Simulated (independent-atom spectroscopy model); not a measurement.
NaCoO₂: microprobe k-ratios

Material: NaCoO₂, density 5.113 g/cm³ (from a DFT-relaxed cell). k-ratios are calculated against notional pure-element standards by Monte Carlo with 8000 tracks; absorption is included, secondary fluorescence is not, and H to Be give no line. Absorption of lines under 1 keV comes from tables that are poor there, so their k-ratios are uncertain by tens of per cent; lines near an edge of the matrix are ill-defined too.

Beam 15 keV at normal incidence, take-off angle 40°.

| line | mass share (%) | k-ratio | k / mass fraction | escaping fraction | mean depth (nm) |
| --- | --- | --- | --- | --- | --- |
| Na Kα | 20.2 | 0.0702 | 0.35 | 0.28 | 370 |
| Co Kα | 51.7 | 0.460 | 0.89 | 0.99 | 240 |
| O Kα | 28.1 | 0.218 | 0.78 | 0.46 | 380 |

Run: 0.61 s of CPU time on 1 thread of Intel(R) Xeon(R) Processor @ 2.60GHz (shared host), peak memory 0.87 GiB. The time includes the standards where they had not yet been cached.
